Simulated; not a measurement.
Crystal: YbAl3.

```
Yb Al
1.0
     4.29210    0.00000    0.00000
     0.00000    4.29210    0.00000
     0.00000    0.00000    4.29210
Yb Al
1 3
Direct
  0.00000 0.00000 0.00000
  0.50000 0.00000 0.50000
  0.50000 0.50000 0.00000
  0.00000 0.50000 0.50000
```

The cell comes from a database or a generator and needn't be the stable form of this composition.

```yaml
Program: an electronic-structure code
Task: relaxation of cell and atoms
Functional: revPBE
Dispersion: D3(BJ)
Potentials_or_basis: built-in PAW
Cutoff: "420 eV (not typed: the program's choice for these potentials)"
k_mesh: 6 × 6 × 6
Occupations: fermi-dirac, width 0.05 eV
Spin: collinear spin, ferromagnetic start
Starting_moments: "[1.0, 0.0, 0.0, 0.0] μB"
```

At the start: volume 19.77 Å³/atom.

Q: Where does the relaxation end?

A: It ends after 7 steps and the volume is 17.75 Å³/atom (-10.2 %); space group Pm-3m (No. 221, to 0.05 Å); moment 0.00 μB per cell.

The path:
```
step  energy change (eV)  largest force (eV/Å)  volume (Å³)
   1              0.0000                0.0000        79.07
   2             -0.1585                0.0000        68.06
   3             -0.1894                0.0000        71.57
   4             -0.1906                0.0000        71.05
   5             -0.1891                0.0000        71.05
   6             -0.1892                0.0000        70.99
   7             -0.1892                0.0000        70.99
```

Final structure:
```
Yb Al
1.0
     4.14065    0.00000    0.00000
     0.00000    4.14065    0.00000
     0.00000    0.00000    4.14065
Yb Al
1 3
Cartesian
  0.0000 0.0000 0.0000
  2.0703 0.0000 2.0703
  2.0703 2.0703 0.0000
  0.0000 2.0703 2.0703
```

Caveat: the plane-wave basis is chosen anew once the cell has moved, so the energies of steps on either side of that aren't comparable; without U or exact exchange the f levels are misplaced, which can close gaps and shift moments and volumes; the PAW data sets come from PBE, with cores solved anew for the run's functional, which leaves a small shift of forces and pressure; the starting moments weren't kept.

Cost: the revPBE+D3(BJ) cell relaxation behind this (4 atoms in its input) needed 18 s of wall time on 2 threads of Intel Xeon Platinum 8175M (Skylake/Cascade Lake), with a peak memory of 0.46 GiB. The command was `dft run input.yaml --threads 2 --pin off --max-ram 5632MiB --backend cpu --events-out ev --progress --plain --runs-dir out`. The host was shared, so the time is rough. The program was a development build.
